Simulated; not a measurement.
Runs of the program on CdS (Hawleyite). The structure is cubic, space group F-43m (No. 216). Conventional cell: a = 5.833 Å, b = 5.833 Å, c = 5.833 Å, α = 90.00°, β = 90.00°, γ = 90.00°. Cd (site symmetry -43m) has 4 S at 2.53 Å as nearest neighbours. Around S (site symmetry -43m) lie 4 Cd at 2.53 Å.

```tsv
task	level	potentials or basis	k mesh	cutoff (eV)	basis error allowed	mesh quality	gap on the mesh (eV)	pressure (GPa)	V0 of scaled cells (Å³/atom)	B0 (GPa)
single point	HSE06	all-electron PAW datasets made for the crystal	4 × 4 × 4	290	-	coarse	(b)	(a)	-	-
equation of state	r2SCAN	all-electron LAPW, scalar-relativistic	8 × 8 × 8	-	0.001 eV/atom	not flagged	-	-	25.38	60
equation of state	LDA	all-electron LAPW, scalar-relativistic	8 × 8 × 8	-	0.001 eV/atom	not flagged	-	-	23.85	68
single point	PBE0	all-electron PAW datasets made for the crystal	4 × 4 × 4	290	-	coarse	2.85	1.7	-	-
```

Alike in all rows: no spin polarisation; cell as given; smearing fermi-dirac 0.05 eV.

Task: Estimate the missing entries.

Result: (a) 1.9; (b) 2.18.

Caveats: some runs use coarse meshes.

A k mesh can miss the band edges, and the runs leave out spin-orbit coupling on Cd.

Runs at the PBE level aren't shown here.

Wall-clock times with 2 atoms in the input: HSE06 single point, 73 s; PBE0 single point, 78 s; LDA equation of state, 79 s; r2SCAN equation of state, 1.7 min. They ran on one thread of Arm Neoverse V1. The times give a sense of scale, and aren't a controlled comparison. The hosts were shared with other jobs. The program was a development build.
